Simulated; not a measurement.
**SCF convergence of FePt3 against the mixing step**

Level of theory: DFT PBE, scalar-relativistic, plane waves, PAW.

```cif
data_structure
_symmetry_space_group_name_H-M 'P 1'
_symmetry_Int_Tables_number 1
_cell_length_a 3.8640
_cell_length_b 3.8640
_cell_length_c 3.8640
_cell_angle_alpha 90.000
_cell_angle_beta 90.000
_cell_angle_gamma 90.000
_cell_volume 57.69
loop_
_atom_site_label
_atom_site_type_symbol
_atom_site_fract_x
_atom_site_fract_y
_atom_site_fract_z
_atom_site_occupancy
Fe1 Fe 0.00000 0.00000 0.00000 1
Pt1 Pt 0.00000 0.50000 0.50000 1
Pt2 Pt 0.50000 0.00000 0.50000 1
Pt3 Pt 0.50000 0.50000 0.00000 1
```

The plane-wave cutoff is 420 eV and the Γ-centred k-mesh is 12×12×12. The occupation rule is Gaussian smearing, 0.1 eV, the list of starting moments (μB, in atom order) is 3.6 0.42 0.42 0.42 and the check for lower electronic states after the SCF is off.

Each run starts from superposed atomic densities and uses the program's default quasi-Newton mixer with a history of 8 with its automatic preconditioner, at most 120 iterations and the default threshold on the density residual; only the mixing step differs.

| mixing step | iterations | converged | density residual (eV) at iterations 1, 3, 5 |
| --- | --- | --- | --- |
| 0.02 | 19 | yes | 56 8.2 13 |
| 0.05 | 18 | yes | 56 6.1 5.5 |
| 0.2 | 17 | yes | 56 2.4 0.072 |
| 0.8 | 18 | yes | 56 1.9 4.1 |
| 1 | 25 | yes | 56 0.44 5.6 |

Cost: 5 runs of about 3.4 core-minutes in all, on Intel Xeon Processor @ 2.70GHz (shared hosts).